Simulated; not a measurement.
Runs of the program on ScS. Symmetry: Fm-3m, No. 225, cubic system. The conventional cell has a = 5.166 Å, b = 5.166 Å, c = 5.166 Å, α = 90.00°, β = 90.00°, γ = 90.00°. Around Sc (site symmetry m-3m) lie 6 S at 2.58 Å. S (site symmetry m-3m) has 6 Sc at 2.58 Å as nearest neighbours.

```csv
task,level,cell,k mesh,cutoff (eV),points for each segment of the path,atoms under strain,gap on the mesh (eV),pressure (GPa),relaxed volume (Å³/atom)
relaxation of cell and atoms,PBEsol,relaxed,9 × 9 × 9,420,-,-,-,0.0,17.04
relaxation of cell and atoms,BLYP,relaxed,9 × 9 × 9,420,-,-,none,0.0,18.66
band structure,LDA,as given,9 × 9 × 9,420,14,-,none,-4.3,-
relaxation of cell and atoms,revPBE,relaxed,9 × 9 × 9,420,-,-,-,0.0,18.13
elastic constants,LDA,as given,7 × 7 × 7,420,-,relaxed,none,-4.3,-
band structure,revPBE,as given,9 × 9 × 9,420,14,-,none,(a),-
relaxation of cell and atoms,LDA,relaxed,9 × 9 × 9,420,-,-,-,0.0,16.56
relaxation of cell and atoms,RPBE,relaxed,9 × 9 × 9,420,-,-,-,0.0,18.28
relaxation of cell and atoms,BLYP+D3(BJ),relaxed,9 × 9 × 9,420,-,-,none,0.0,17.00
band structure,BLYP,as given,9 × 9 × 9,420,14,-,none,(b),-
band structure,PBEsol,as given,9 × 9 × 9,420,14,-,none,-1.2,-
band structure,r2SCAN,as given,9 × 9 × 9,500,14,-,none,2.8,-
```

Alike in all rows: potentials or basis built-in PAW; no spin polarisation; smearing fermi-dirac 0.05 eV.

Q: Estimate the missing entries.

A: (a) 5.3; (b) 8.3.

Caveats: the PAW data sets come from PBE, with cores solved anew for the run's functional, which leaves a small shift of forces and pressure; the plane-wave basis is chosen anew once the cell has moved, so the energies of steps on either side of that aren't comparable (some runs); the cell is more than 3 GPa from zero pressure, which shifts response properties (some runs); elastic constants of metals need much finer meshes, so these are rough (some runs); pairwise dispersion overbinds metals, which lowers pressure and volume (some runs).

A gap of «none» marks a metal or a gap under the smearing width.

Runs at the PBE level aren't shown here.

Timing: 12 timed runs behind this (inputs of 2 atoms) needed 1.1 to 3.6 s of wall time each (median 2 s), on 2 threads of Arm Neoverse V1 or Arm Neoverse V2. For example: LDA band structure, 1.1 s; PBEsol band structure, 1.2 s; RPBE cell relaxation, 2 s; PBEsol cell relaxation, 2.2 s; BLYP+D3(BJ) cell relaxation, 2.8 s; r2SCAN band structure, 3.6 s. Launch command: `dft run input.yaml --threads 2 --pin off --max-ram 5632MiB --backend cpu --events-out ev --progress --plain --runs-dir out`. The times give a sense of scale, and aren't a controlled comparison. The hosts were shared, and the program was a development build.
